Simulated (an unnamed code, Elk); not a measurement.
Ag: computed DOS

Space group Fm-3m (No. 225). a = 4.086 Å, b = 4.086 Å, c = 4.086 Å, α = 90.00°, β = 90.00°, γ = 90.00°
```
atom  site  symmetry       x       y       z
  Ag    4a      m-3m  0.0000  0.0000  0.0000
```

The runs use the primitive cell with vectors (0.000, 2.043, 2.043), (2.043, 0.000, 2.043), (2.043, 2.043, 0.000) Å, to which the k mesh refers.

The cell is COD entry 9008459, as deposited and not checked against the literature; nothing was relaxed.

All numbers below come from DFT, PBE, all-electron APW+lo, Dirac cores, scalar-relativistic bands in Elk 11.2.3 with local patches.

Sampling and basis: a Γ-centred 14×14×14 k mesh, Fermi–Dirac smearing of 0.0816 eV, R·Kmax = 8 on the mean sphere radius, lmax = 10, no spin polarisation; the unnamed code's LAPW agrees with Elk's plain run of this crystal in finding no gap (where the two part, Elk's levels and gaps are left out).

**Question.** Where is the centre of the filled Ag d states between -15 eV and the top of the filled states?

**Answer.** -4.24 eV from the Fermi level.

**Question.** Tabulate the density of states.

**Answer.** States per eV and cell, averaged over 0.6 eV, from -7.8 to 6.4 eV, with energies (bin centres) from the Fermi level; empty bins are left out. The partial columns, the largest 4 alone, are parts inside the muffin-tin spheres by angular momentum, or the part between the spheres (interstitial), summed over atoms of an element.
```csv
E (eV),total,Ag d,interstitial,Ag p,Ag s
-7.6,0.02,0.00,0.01,0.00,0.01
-7.1,0.09,0.00,0.04,0.00,0.04
-6.5,0.43,0.21,0.12,0.01,0.09
-5.9,2.61,1.91,0.46,0.05,0.19
-5.3,2.48,2.02,0.33,0.06,0.06
-4.8,3.02,2.61,0.30,0.06,0.04
-4.2,3.00,2.64,0.25,0.07,0.04
-3.6,2.97,2.73,0.16,0.04,0.03
-3.0,2.85,2.72,0.08,0.02,0.02
-2.4,0.60,0.52,0.04,0.02,0.03
-1.9,0.22,0.11,0.05,0.03,0.03
-1.3,0.23,0.09,0.06,0.04,0.04
-0.7,0.25,0.09,0.08,0.05,0.04
-0.1,0.27,0.08,0.09,0.06,0.04
0.5,0.27,0.07,0.09,0.07,0.04
1.0,0.27,0.07,0.10,0.07,0.04
1.6,0.27,0.06,0.10,0.08,0.03
2.2,0.26,0.05,0.09,0.08,0.03
2.8,0.23,0.05,0.09,0.07,0.02
3.3,0.19,0.04,0.07,0.06,0.02
3.9,0.23,0.05,0.08,0.05,0.05
4.5,0.29,0.06,0.09,0.05,0.08
5.1,0.32,0.06,0.10,0.06,0.08
5.7,0.33,0.06,0.11,0.08,0.08
6.2,0.30,0.05,0.11,0.07,0.06
```

Wall time: unnamed code, 9.8 s on one thread (processor not recorded). Time covers all that its run computed. Some hosts were shared, so times are rough. The unnamed code was a development build.
